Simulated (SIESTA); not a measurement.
MnSe:

```
CELL_PARAMETERS angstrom
0.00000 2.73429 2.73429
2.73429 0.00000 2.73429
2.73429 2.73429 0.00000
ATOMIC_POSITIONS crystal
Se 0.50000 0.50000 0.50000
Mn 0.00000 0.00000 0.00000
```

The cell is a database's computed one.

Base run:

```yaml
Program: SIESTA 5.4.2
Functional: PBE
Potentials_or_basis: PseudoDojo 0.4 standard (PBE files)
Basis: DZP (energy shift 0.002 Ry)
Grid_cutoff: 800 Ry
Energy_shift: 0.002 Ry
k_mesh: 8 × 8 × 8
Occupations: fermi-dirac, width 0.05 eV
Spin: collinear spin, ferromagnetic start
Starting_moments: "[0.0, 4.0] μB"
```

Its results: band gap on the k mesh none (metal or under the smearing width); pressure -0.3 GPa; net moment 4.79 μB per cell; site moments Se +0.06; Mn +4.73 μB.

Problem. The run is repeated on the same cell with these changes: functional from PBE to LDA; potentials or basis from PseudoDojo 0.4 standard (PBE files) to PseudoDojo 0.4 standard (LDA files). What comes out?

Solution. Band gap on the k mesh none (metal or under the smearing width); pressure -7.5 GPa; net moment 4.68 μB per cell; site moments Se +0.09; Mn +4.59 μB.

Caveats: semicore shells carry a single zeta, which can move pressures by several GPa and volumes by a few percent; the basis of atomic orbitals isn't converged, which shifts pressures, moduli and gaps; a cell with one magnetic atom can't hold antiferromagnetic order, which such compounds often take; semilocal functionals often make such compounds metallic where correlation or magnetic order opens a gap, which also shifts bond lengths.

Wall-clock times with 2 atoms in the input: LDA band structure, 42 s on one thread of Arm Neoverse V2; PBE single point, 61 s on one thread of Arm Neoverse V1. Launch command of the longer: `siesta MnSe.fdf > MnSe.out 2>&1`. The times give a sense of scale, and aren't a controlled comparison. The hosts were shared with other jobs, which can slow a run.
